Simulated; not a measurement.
**What DFT gives for LuIO**

```
Lu I O
1.0
     3.91656    0.00000    0.00000
     0.00000    3.91656    0.00000
     0.00000    0.00000    9.32726
Lu I O
2 2 2
Cartesian
  2.9374 2.9374 3.5804
  0.9791 0.9791 5.7469
  0.9791 0.9791 1.6713
  2.9374 2.9374 7.6560
  2.9374 0.9791 4.6636
  0.9791 2.9374 4.6636
```

The numbers come from plane-wave PAW DFT: PBE, no spin polarisation, 420 eV, 7×7×3 Γ-centred k points, fermi-dirac occupations (width 0.1 eV). Nothing was relaxed.

Q: What does the stress say?

A: The pressure is -1.6 GPa (compression positive), so with the atoms held at these fractions the cell would first shrink. The principal stresses -2.1, -2.1, -0.7 GPa differ, so its shape would change too.

Q: Which element gives electrons and which takes them?

A: Bader charges in e: Lu +2.08, I -0.69, O -1.38. In the mean Lu gives up most and O takes most.

Q: Is there a gap, and of what kind?

A: The gap is 3.31 eV, indirect (the least direct gap found is 3.47 eV). A semilocal functional usually gives too small a gap.

Q: Describe some of the short contacts.

A: Lu–O at 2.24 Å: least valence density 0.47 e/Å³ and ELF 0.17 there. I–Lu at 3.36 Å: least valence density 0.12 e/Å³ and ELF 0.08 there. I–O at 3.58 Å: least valence density 0.08 e/Å³ and ELF 0.09 there, a closed-shell (ionic or weak) contact. Both are smooth PAW fields, read partly inside the augmentation spheres.

Q: Which orbitals make up the band edges?

A: Within 0.7 eV of the edges, the states project mainly on I p (87 %) below the gap and on Lu d (60 %) and Lu s (18 %) above it.

Origin: a database entry at a rescaled volume. Caveats: no spin-orbit coupling, which can shift this gap by tenths of an eV.

Timing: the run behind this (6 atoms in its input) needed 69 s of wall time on one thread (processor not recorded). The program was a development build.
